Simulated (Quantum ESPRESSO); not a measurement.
# HfN (Fm-3m) in Quantum ESPRESSO: notebook

The runs below take HfN through phonons, with LDA, PBE.

Everything below comes from runs of Quantum ESPRESSO 7.5. Logs are shortened: lines on timing, memory, paths and dates and some standing lists are left out, and cuts for length are marked.

### Step 1. The structure

The structure is cubic, space group Fm-3m (No. 225). Conventional cell: a = 4.512 Å, b = 4.512 Å, c = 4.512 Å, α = 90.00°, β = 90.00°, γ = 90.00°. Hf (site symmetry m-3m) has 6 N at 2.26 Å as nearest neighbours. N (site symmetry m-3m) has 6 Hf at 2.26 Å as nearest neighbours.

### Step 2. Phonons, LDA, target pressure 5 GPa, at which the enthalpy is minimised

Contents of pw.in:

```
&CONTROL
  calculation = 'scf'
  prefix = 'pwscf'
  outdir = './tmp'
  pseudo_dir = './pseudo'
  tprnfor = .true.
  tstress = .true.
  disk_io = 'low'
/
&SYSTEM
  ibrav = 0
  nat = 2
  ntyp = 2
  ecutwfc = 45
  ecutrho = 360
  nbnd = 15
  occupations = 'smearing'
  smearing = 'mv'
  degauss = 0.01469973
/
&ELECTRONS
  conv_thr = 4d-10
  electron_maxstep = 120
  mixing_beta = 0.5
/
ATOMIC_SPECIES
Hf   178.4900 hf_lda_v1.uspp.F.UPF
N     14.0070 n_lda_v1.2.uspp.F.UPF
CELL_PARAMETERS angstrom
   0.0000000000    2.2560000000    2.2560000000
   2.2560000000    0.0000000000    2.2560000000
   2.2560000000    2.2560000000    0.0000000000
ATOMIC_POSITIONS crystal
Hf     0.0000000000    0.0000000000    0.0000000000
N      0.5000000000    0.5000000000    0.5000000000
K_POINTS automatic
10 10 10 0 0 0
```

Contents of relax.in:

```
&CONTROL
  calculation = 'vc-relax'
  prefix = 'pwscf'
  outdir = './tmp'
  pseudo_dir = './pseudo'
  tprnfor = .true.
  tstress = .true.
  disk_io = 'low'
  nstep = 40
  forc_conv_thr = 0.0001
  etot_conv_thr = 1d-06
/
&SYSTEM
  ibrav = 0
  nat = 2
  ntyp = 2
  ecutwfc = 45
  ecutrho = 360
  nbnd = 15
  occupations = 'smearing'
  smearing = 'mv'
  degauss = 0.01469973
/
&ELECTRONS
  conv_thr = 4d-10
  electron_maxstep = 120
  mixing_beta = 0.5
/
&IONS
  ion_dynamics = 'bfgs'
/
&CELL
  cell_dynamics = 'bfgs'
  press = 50
  press_conv_thr = 0.2
/
ATOMIC_SPECIES
Hf   178.4900 hf_lda_v1.uspp.F.UPF
N     14.0070 n_lda_v1.2.uspp.F.UPF
CELL_PARAMETERS angstrom
   0.0000000000    2.2560000000    2.2560000000
   2.2560000000    0.0000000000    2.2560000000
   2.2560000000    2.2560000000    0.0000000000
ATOMIC_POSITIONS crystal
Hf     0.0000000000    0.0000000000    0.0000000000
N      0.5000000000    0.5000000000    0.5000000000
K_POINTS automatic
10 10 10 0 0 0
```

Contents of scf2.in:

```
&CONTROL
  calculation = 'scf'
  prefix = 'pwscf'
  outdir = './tmp'
  pseudo_dir = './pseudo'
  tprnfor = .true.
  tstress = .true.
  disk_io = 'low'
/
&SYSTEM
  ibrav = 0
  nat = 2
  ntyp = 2
  ecutwfc = 45
  ecutrho = 360
  nbnd = 15
  occupations = 'smearing'
  smearing = 'mv'
  degauss = 0.01469973
/
&ELECTRONS
  conv_thr = 1d-13
  electron_maxstep = 120
  mixing_beta = 0.5
  startingpot = 'file'
  startingwfc = 'file'
/
ATOMIC_SPECIES
Hf   178.4900 hf_lda_v1.uspp.F.UPF
N     14.0070 n_lda_v1.2.uspp.F.UPF
CELL_PARAMETERS angstrom
   0.0000000000    2.2211261010    2.2211261010
   2.2211261010    0.0000000000    2.2211261010
   2.2211261010    2.2211261010    0.0000000000
ATOMIC_POSITIONS crystal
Hf     0.0000000000    0.0000000000    0.0000000000
N      0.5000000000    0.5000000000    0.5000000000
K_POINTS automatic
10 10 10 0 0 0
```

Contents of ph.in:

```
phonons of HfN
&INPUTPH
  prefix = 'pwscf'
  outdir = './tmp'
  tr2_ph = 1d-18
  fildyn = 'dyn'
  niter_ph = 90
  alpha_mix(1) = 0.4
/
0.0000000000 0.0000000000 0.0000000000
```

Contents of dynmat.in:

```
&INPUT
  fildyn = 'dyn'
  asr = 'crystal'
  filout = 'dynmat.disp'
  fileig = 'dynmat.eig'
/
```

Potentials or basis: GBRV 1.5 LDA.

The run is started by

```console
$ OMP_NUM_THREADS=1 pw.x -in pw.in > pw.out
$ OMP_NUM_THREADS=1 pw.x -in relax.in > relax.out
$ OMP_NUM_THREADS=1 pw.x -in scf2.in > scf2.out
$ OMP_NUM_THREADS=1 ph.x -in ph.in > ph.out
$ OMP_NUM_THREADS=1 dynmat.x -in dynmat.in > dynmat.out
```

pw.out:

```text
This program is part of the open-source Quantum ESPRESSO suite
     for quantum simulation of materials; please cite
[... 9 lines left out ...]
     --------------------
     sticks:   dense  smooth     PW     G-vecs:    dense   smooth      PW
     Sum         913     451    151                17933     6303    1243

     Using Slab Decomposition

     bravais-lattice index     =            0
     lattice parameter (alat)  =       6.0291  a.u.
     unit-cell volume          =     154.9687 (a.u.)^3
     number of atoms/cell      =            2
     number of atomic types    =            2
     number of electrons       =        17.00
     number of Kohn-Sham states=           15
     kinetic-energy cutoff     =      45.0000  Ry
     charge density cutoff     =     360.0000  Ry
     scf convergence threshold =      4.0E-10
     mixing beta               =       0.5000
     number of iterations used =            8  plain     mixing
     Exchange-correlation= SLA  PZ   NOGX NOGC
                           (   1   1   0   0   0   0   0)

     celldm(1)=   6.029107  celldm(2)=   0.000000  celldm(3)=   0.000000
     celldm(4)=   0.000000  celldm(5)=   0.000000  celldm(6)=   0.000000

[... 8 lines left out ...]
               b(3) = (  0.707107  0.707107 -0.707107 )

     PseudoPot. # 1 for Hf read from file:
     hf_lda_v1.uspp.F.UPF
     Pseudo is Ultrasoft + core correction, Zval = 12.0
     Generated by new atomic code, or converted to UPF format
     Using radial grid of  921 points,  8 beta functions with:
                l(1) =   0
                l(2) =   0
                l(3) =   0
                l(4) =   1
                l(5) =   1
                l(6) =   2
                l(7) =   2
                l(8) =   3
     Q(r) pseudized with  6 coefficients,  rinner =    1.200   1.200   1.200
                                                       1.200   1.200   1.200
                                                       1.200

     PseudoPot. # 2 for N  read from file:
     n_lda_v1.2.uspp.F.UPF
     Pseudo is Ultrasoft + core correction, Zval =  5.0
     Generated by new atomic code, or converted to UPF format
     Using radial grid of  729 points,  4 beta functions with:
                l(1) =   0
                l(2) =   0
                l(3) =   1
                l(4) =   1
     Q(r) pseudized with  8 coefficients,  rinner =    0.900   0.900   0.900

     atomic species   valence    mass     pseudopotential
     Hf               12.00   178.49000     Hf( 1.00)
     N                 5.00    14.00700     N ( 1.00)

     48 Sym. Ops., with inversion, found

   Cartesian axes

     site n.     atom                  positions (alat units)
         1        Hf     tau(   1) = (   0.0000000   0.0000000   0.0000000  )
         2        N      tau(   2) = (   0.7071068   0.7071068   0.7071068  )

     number of k points=    47  Marzari-Vanderbilt smearing, width (Ry)=  0.0147
                       cart. coord. in units 2pi/alat
        k(    1) = (   0.0000000   0.0000000   0.0000000), wk =   0.0020000
        k(    2) = (   0.0707107   0.0707107  -0.0707107), wk =   0.0160000
        k(    3) = (   0.1414214   0.1414214  -0.1414214), wk =   0.0160000
        k(    4) = (   0.2121320   0.2121320  -0.2121320), wk =   0.0160000
        k(    5) = (   0.2828427   0.2828427  -0.2828427), wk =   0.0160000
        k(    6) = (  -0.3535534  -0.3535534   0.3535534), wk =   0.0080000
[... 39 lines left out ...]
        k(   46) = (  -0.0707107  -0.3535534   0.6363961), wk =   0.0480000
        k(   47) = (  -0.7071068   0.2828427   0.0000000), wk =   0.0240000

     Dense  grid:    17933 G-vectors     FFT dimensions: (  40,  40,  40)

     Smooth grid:     6303 G-vectors     FFT dimensions: (  25,  25,  25)

     Initial potential from superposition of free atoms

     starting charge      15.0000, renormalised to      17.0000

     negative rho (up, down):  1.226E-01 0.000E+00
     Starting wfcs are   17 randomized atomic wfcs

     Self-consistent Calculation

     iteration #  1     ecut=    45.00 Ry     beta= 0.50
     Davidson diagonalization with overlap
     ethr =  1.00E-02,  avg # of iterations =  2.9

     negative rho (up, down):  1.123E-01 0.000E+00

     total energy              =    -178.72796829 Ry
     estimated scf accuracy    <       1.52959947 Ry

     iteration #  2     ecut=    45.00 Ry     beta= 0.50
     Davidson diagonalization with overlap
     ethr =  9.00E-03,  avg # of iterations =  2.0

     negative rho (up, down):  1.119E-01 0.000E+00

     total energy              =    -178.95190400 Ry
     estimated scf accuracy    <       0.39639667 Ry

     iteration #  3     ecut=    45.00 Ry     beta= 0.50
     Davidson diagonalization with overlap
     ethr =  2.33E-03,  avg # of iterations =  2.1

     negative rho (up, down):  1.122E-01 0.000E+00

     total energy              =    -179.01626182 Ry
     estimated scf accuracy    <       0.04197650 Ry

     iteration #  4     ecut=    45.00 Ry     beta= 0.50
     Davidson diagonalization with overlap
     ethr =  2.47E-04,  avg # of iterations =  2.1
[... 46 lines left out ...]
     negative rho (up, down):  1.134E-01 0.000E+00

     total energy              =    -179.02504486 Ry
     estimated scf accuracy    <          2.9E-09 Ry

     iteration # 10     ecut=    45.00 Ry     beta= 0.50
     Davidson diagonalization with overlap
     ethr =  1.70E-11,  avg # of iterations =  2.3

     negative rho (up, down):  1.134E-01 0.000E+00

     total energy              =    -179.02504486 Ry
     estimated scf accuracy    <          7.9E-10 Ry

     iteration # 11     ecut=    45.00 Ry     beta= 0.50
     Davidson diagonalization with overlap
     ethr =  4.65E-12,  avg # of iterations =  1.6

     negative rho (up, down):  1.134E-01 0.000E+00

     End of self-consistent calculation

          k = 0.0000 0.0000 0.0000 (   749 PWs)   bands (ev):

   -44.0079 -12.4222 -12.4222 -12.4222   1.2808  15.5814  15.5814  15.5814
    18.1782  18.1782  18.1782  20.4991  20.4991  20.5392  28.1313

          k = 0.0707 0.0707-0.0707 (   803 PWs)   bands (ev):

   -44.0019 -12.5262 -12.4313 -12.4313   1.5151  14.6618  15.0251  15.0251
    18.4217  18.5075  18.5075  21.2183  21.2472  21.2472  28.8922

          k = 0.1414 0.1414-0.1414 (   800 PWs)   bands (ev):

   -43.9862 -12.7867 -12.4538 -12.4538   2.1459  12.9889  14.0155  14.0155
    18.8276  19.3277  19.3277  22.6339  22.9291  22.9291  30.7191

          k = 0.2121 0.2121-0.2121 (   790 PWs)   bands (ev):

   -43.9666 -13.0902 -12.4814 -12.4814   2.9879  11.3744  13.1333  13.1333
    19.5672  20.4899  20.4899  23.8439  24.8567  24.8567  31.5529

          k = 0.2828 0.2828-0.2828 (   790 PWs)   bands (ev):

   -43.9508 -13.3230 -12.5034 -12.5034   3.7708  10.1501  12.5632  12.5632
    20.7576  21.6929  21.6929  23.9029  26.5773  26.5773  30.8133

          k =-0.3536-0.3536 0.3536 (   796 PWs)   bands (ev):

   -43.9447 -13.4093 -12.5119 -12.5119   4.1159   9.6634  12.3677  12.3677
    21.8513  22.2664  22.2664  23.0807  27.4411  27.4411  30.6811

          k = 0.1414-0.0000 0.0000 (   797 PWs)   bands (ev):
[... 99 lines left out ...]
          k =-0.0000-0.4243 0.4243 (   788 PWs)   bands (ev):

   -43.9339 -13.1242 -12.9243 -12.5702   3.4475  11.0201  12.8415  13.0985
    20.3143  21.1350  21.6851  23.7062  27.2207  28.8005  29.3905

          k = 0.5657-0.0000 0.0000 (   789 PWs)   bands (ev):

   -43.9320 -13.1810 -12.7116 -12.7116   2.5129  12.5780  14.8418  14.8418
    14.9539  22.3983  23.6076  23.8118  23.8118  27.3682  28.7638

          k =-0.0707-0.6364 0.6364 (   782 PWs)   bands (ev):

   -43.9260 -13.2080 -12.7759 -12.7202   2.5422  12.9809  13.8772  14.6023
    15.8114  23.1064  23.6651  23.8773  24.4412  26.7778  28.2480

          k = 0.0000-0.5657 0.5657 (   782 PWs)   bands (ev):

   -43.9247 -13.1515 -12.9024 -12.6883   2.8048  12.7709  13.1234  13.9698
    16.9718  22.8998  23.3933  24.4593  24.8040  26.9636  29.0933

          k =-0.7071 0.0000 0.0000 (   790 PWs)   bands (ev):

   -43.9240 -13.2426 -12.7417 -12.7417   2.3959  13.2189  14.7222  14.9204
    14.9204  22.6527  24.1137  24.1137  24.2748  26.5106  27.6457

          k = 0.2828 0.1414 0.0000 (   802 PWs)   bands (ev):

   -43.9737 -12.8693 -12.5717 -12.4822   2.4877  12.0104  13.8174  14.2374
    17.7246  20.4927  21.1057  21.4595  23.0562  25.7233  32.0687

          k = 0.3536 0.2121-0.0707 (   795 PWs)   bands (ev):

   -43.9566 -13.0745 -12.6417 -12.5111   3.0545  11.2530  13.0711  13.6153
    18.3556  21.2444  22.1608  22.6367  24.5266  26.8953  31.3166

          k =-0.2828-0.4243 0.5657 (   794 PWs)   bands (ev):

   -43.9428 -13.2422 -12.6761 -12.5480   3.5290  10.6790  12.6761  13.0587
    19.3639  22.0612  22.1699  24.1473  25.9172  27.5455  29.8067

          k =-0.2121-0.3536 0.4950 (   794 PWs)   bands (ev):

   -43.9375 -13.3059 -12.6845 -12.5657   3.7160  10.4536  12.6963  12.7146
    20.5293  20.9984  22.6712  24.9737  26.7572  27.4646  29.4102

          k = 0.4243 0.1414-0.0000 (   798 PWs)   bands (ev):

   -43.9502 -13.0571 -12.6759 -12.5941   2.8433  11.5813  13.8135  13.9446
    16.9510  22.1968  22.4505  22.7789  23.6096  27.5625  31.0682

          k =-0.2121-0.4950 0.6364 (   789 PWs)   bands (ev):

   -43.9376 -13.1545 -12.7594 -12.6290   3.1019  11.5690  13.1317  13.5473
    17.7799  22.3937  23.0453  23.4835  25.2702  27.8711  29.2881

          k =-0.1414-0.4243 0.5657 (   791 PWs)   bands (ev):
[... 9 lines left out ...]
          k = 0.0000-0.2828 0.4243 (   783 PWs)   bands (ev):

   -43.9429 -13.1274 -12.7880 -12.5500   3.3163  11.0672  12.8502  13.3307
    19.0674  21.9252  21.9613  23.0293  26.1312  27.7369  29.9904

          k =-0.1414-0.5657 0.7071 (   786 PWs)   bands (ev):

   -43.9312 -13.1654 -12.7594 -12.7062   2.7293  12.4278  13.8120  13.9426
    16.5381  22.8937  23.2144  23.7518  24.5944  27.4274  28.8528

          k =-0.0707-0.4950 0.6364 (   775 PWs)   bands (ev):

   -43.9259 -13.1411 -12.8728 -12.7140   2.8946  12.5521  13.1567  13.6155
    17.5156  22.0876  23.8321  23.9963  25.1836  27.4867  29.2709

          k = 0.0000-0.4243 0.5657 (   789 PWs)   bands (ev):

   -43.9266 -13.0327 -13.0279 -12.6688   3.1575  11.8623  13.0836  13.2447
    18.8725  20.9947  23.3832  24.3592  25.5329  28.5909  30.4429

          k =-0.7071 0.1414 0.0000 (   782 PWs)   bands (ev):

   -43.9240 -13.1963 -12.7911 -12.7548   2.6041  13.1671  13.7678  13.9251
    16.4324  23.0453  23.3343  24.1194  24.8552  26.6925  28.4824

          k =-0.1414-0.4243 0.7071 (   776 PWs)   bands (ev):

   -43.9291 -13.1167 -12.8829 -12.6873   3.1272  11.8833  13.1045  13.2491
    18.6513  21.1666  23.5884  23.7144  25.8506  28.3807  29.6157

          k =-0.0707-0.3536 0.6364 (   778 PWs)   bands (ev):

   -43.9259 -13.0693 -12.9523 -12.7210   3.1376  12.0020  13.0859  13.1738
    19.7442  19.8221  23.8423  24.3890  25.0627  29.0014  30.2973

          k =-0.7071 0.2828 0.0000 (   778 PWs)   bands (ev):

   -43.9239 -13.0737 -12.9189 -12.7760   2.9766  12.6036  13.1056  13.2406
    18.5224  20.8760  24.0201  24.1285  24.8628  28.4901  30.1595

     the Fermi energy is    18.5986 ev

!    total energy              =    -179.02504486 Ry
     estimated scf accuracy    <          1.7E-12 Ry
     smearing contrib. (-TS)   =      -0.00010296 Ry
     internal energy E=F+TS    =    -179.02494189 Ry

     The total energy is F=E-TS. E is the sum of the following terms:
     one-electron contribution =      -5.16145313 Ry
     hartree contribution      =      13.20441269 Ry
     xc contribution           =     -80.85602607 Ry
     ewald contribution        =    -106.21187538 Ry

     convergence has been achieved in  11 iterations

     negative rho (up, down):  1.134E-01 0.000E+00

     Forces acting on atoms (cartesian axes, Ry/au):

     atom    1 type  1   force =    -0.00000000    0.00000000   -0.00000000
     atom    2 type  2   force =    -0.00000000    0.00000000    0.00000000

     Total force =     0.000000     Total SCF correction =     0.000000

     Computing stress (Cartesian axis) and pressure

     negative rho (up, down):  1.134E-01 0.000E+00
          total   stress  (Ry/bohr**3)                   (kbar)     P=      -89.67
  -0.00060954  -0.00000000  -0.00000000          -89.67       -0.00       -0.00
  -0.00000000  -0.00060954  -0.00000000           -0.00      -89.67       -0.00
  -0.00000000  -0.00000000  -0.00060954           -0.00       -0.00      -89.67

=------------------------------------------------------------------------------=
   JOB DONE.
=------------------------------------------------------------------------------=
```

Wall time 3.3 min (1 thread of Arm Neoverse V1, shared host); peak memory 0.17 GiB.

What came out:

* Free energy: -2435.7723 eV
* Relaxed volume: 10.96 Å³/atom
* Relaxed cell: a = 3.141 Å, b = 3.141 Å, c = 3.141 Å, α = 60.00°, β = 60.00°, γ = 60.00°
* Space group after relaxing (to 0.05 Å): Fm-3m (No. 225)
* Pressure after relaxing: 4.9 GPa
* Band gap on the k mesh: none (metal or under the smearing width)
* Highest phonon frequency at Γ: 527 cm⁻¹

Step by step:
| step | energy change (eV) | largest force (eV/Å) | pressure (GPa) | volume (Å³) |
| --- | --- | --- | --- | --- |
| 1 | 0.0000 | 0.0000 | -8.97 | 22.96 |
| 2 | 0.0174 | 0.0000 | 13.83 | 21.37 |
| 3 | -0.0159 | 0.0000 | 4.37 | 21.96 |
| 4 | -0.0147 | 0.0000 | 4.97 | 21.92 |
| 5 | -0.0146 | 0.0000 | 5.02 | 21.92 |

Final structure:
```
CELL_PARAMETERS angstrom
0.00000 2.22113 2.22113
2.22113 0.00000 2.22113
2.22113 2.22113 0.00000
ATOMIC_POSITIONS crystal
Hf 0.00000 0.00000 0.00000
N 0.50000 0.50000 0.50000
```

Levels at points of the mesh, in eV from the Fermi level:
| k point | band 5 | band 6 | band 7 | band 8 | band 9 | band 10 | band 11 | band 12 | band 13 | band 14 |
| --- | --- | --- | --- | --- | --- | --- | --- | --- | --- | --- |
| (0.00, 0.00, 0.00) | -17.59 | -3.07 | -3.07 | -3.07 | -0.45 | -0.45 | -0.45 | 2.01 | 2.01 | 2.40 |
| (0.00, 0.00, -0.50) | -14.48 | -9.21 | -6.47 | -6.47 | 3.47 | 3.91 | 3.91 | 4.73 | 9.42 | 9.42 |
| (0.00, -0.50, -0.50) | -16.48 | -5.36 | -4.10 | -3.70 | -3.70 | 4.31 | 5.89 | 5.89 | 6.25 | 8.54 |

Phonon frequencies in cm⁻¹ (negative: imaginary):
```tsv
q point	frequencies
(0.000, 0.000, 0.000)	-7 -7 -7 527 527 527
```

Optical modes at Γ, degenerate ones joined:
```
cm⁻¹  components  symmetry  active in
 527           3       T1u         IR
```

Caveat: the cell is more than 3 GPa from zero pressure, which shifts response properties. The run has no spin-orbit coupling, so splittings on Hf are missing.

(Part 1 of 4 ends here.)
